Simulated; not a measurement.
SnS:

```
CELL_PARAMETERS angstrom
2.07400 -5.74000 0.00000
2.07400 5.74000 0.00000
0.00000 0.00000 4.17700
ATOMIC_POSITIONS crystal
Sn 0.12000 0.88000 0.75000
Sn 0.88000 0.12000 0.25000
S 0.34900 0.65100 0.75000
S 0.65100 0.34900 0.25000
```

Measurements of this composition are mostly on another form, of space group No. 62.

- Program: an electronic-structure code
- Task: relaxation of cell and atoms
- Functional: PBEsol
- Dispersion: D3(BJ)
- Potentials or basis: built-in PAW
- Cutoff: 420 eV (not typed: the program's choice for these potentials)
- k mesh: 7 × 7 × 7
- Occupations: fermi-dirac, width 0.05 eV
- Spin: no spin polarisation

At the start: volume 24.86 Å³/atom.

Question: Where does the relaxation end?

Answer: It ends after 7 steps and the volume is 21.92 Å³/atom (-11.8 %); space group Cmcm (No. 63, to 0.05 Å).

The path:
| step | energy change (eV) | largest force (eV/Å) | volume (Å³) |
| --- | --- | --- | --- |
| 1 | 0.0000 | 0.4840 | 99.45 |
| 2 | -0.2341 | 0.3767 | 87.36 |
| 3 | -0.2542 | 0.0404 | 88.56 |
| 4 | -0.2560 | 0.0298 | 87.68 |
| 5 | -0.2562 | 0.0120 | 87.68 |
| 6 | -0.2562 | 0.0037 | 87.67 |
| 7 | -0.2542 | 0.0031 | 87.67 |

Final structure:
```
Sn S
1.0
     1.99572   -5.51910    0.00000
     1.99572    5.51910    0.00000
     0.00000    0.00000    3.97963
Sn S
2 2
Direct
  0.12073 0.87927 0.75000
  0.87927 0.12073 0.25000
  0.35500 0.64500 0.75000
  0.64500 0.35500 0.25000
```

Caveat: the plane-wave basis is chosen anew once the cell has moved, so the energies of steps on either side of that aren't comparable; the volume moved by -12 % from the deposited cell, more than functionals usually miss; the PAW data sets come from PBE, with cores solved anew for the run's functional, which leaves a small shift of forces and pressure.

Timing: the PBEsol+D3(BJ) cell relaxation behind this (4 atoms in its input) took 33 s of wall time on 2 threads of Arm Neoverse V1, with a peak memory of 0.44 GiB. Launch command: `dft run input.yaml --threads 2 --pin off --max-ram 5120MiB --backend cpu --events-out ev --progress --plain --runs-dir out`. The host was shared, and the program was a development build.
